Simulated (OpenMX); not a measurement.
SnS:

```
Sn S
1.0
    11.20000    0.00000    0.00000
     0.00000    3.98700    0.00000
     0.00000    0.00000    4.33400
Sn S
4 4
Cartesian
  9.8627 2.9903 3.8148
  6.9373 0.9968 1.6478
  4.2627 2.9903 2.6862
  1.3373 0.9968 0.5192
  1.6710 2.9903 2.2567
  3.9290 0.9968 0.0897
  7.2710 2.9903 4.2443
  9.5290 0.9968 2.0773
```

| Item | Value |
| --- | --- |
| Program | OpenMX 3.8.5 |
| Task | single point |
| Functional | PBE |
| Potentials or basis | OpenMX 2013 PBE set, Sn7.0-s3p2d2, S7.0-s2p2d1f1, grid cutoff 500 Ry |
| k mesh | 3 × 7 × 7 |
| Occupations | fermi-dirac, width 0.05 eV |
| Spin | no spin polarisation |

On this cell: pressure 3.6 GPa; largest force 0.414 eV/Å; band gap on the k mesh 0.89 eV, indirect (least direct gap 0.98 eV).

The same run follows on a disturbed copy (atoms moved at random, drawn with an rms of 0.05 Å):

```xyz
8
Lattice="11.2000 0.0000 0.0000 0.0000 3.9870 0.0000 0.0000 0.0000 4.3340" Properties=species:S:1:pos:R:3 pbc="T T T"
Sn    9.8261    2.9920    3.7861
Sn    6.9326    1.0199    1.6405
Sn    4.2721    2.9746    2.7168
Sn    1.3431    1.0058    0.4986
S     1.7082    2.9579    2.2830
S     3.8696    0.9769    0.0696
S     7.2546    2.9502    4.1932
S     9.5897    1.0391    2.0838
```

**Question.** What changes?

**Answer.** The energy moves by +10.1 meV/atom; pressure 4.0 GPa; largest force 0.891 eV/Å; band gap on the k mesh 0.89 eV, indirect (least direct gap 0.98 eV).

Forces on the atoms (eV/Å):
```
Sn   0.586  0.151  0.514
Sn  -0.039 -0.158  0.172
Sn   0.318  0.001 -0.437
Sn  -0.713 -0.099 -0.070
S   -0.391  0.133  0.043
S    0.787 -0.010  0.419
S   -0.408  0.236 -0.085
S   -0.149 -0.243 -0.547
```

Caveats: spin-orbit coupling is left out, which moves the levels of the heavy elements; an odd mesh through Γ misses points on the zone boundary, where band edges often lie; the basis of atomic orbitals isn't converged, which shifts pressures, moduli and gaps.

Cost: of two timed runs behind this (PBE single point; inputs of 8 atoms), the shorter needed 12 min of wall time and the longer 13 min, on one thread of Arm Neoverse N1. Launch command: `openmx SnS.dat -nt 1 > SnS.std`. The hosts were shared with other jobs.
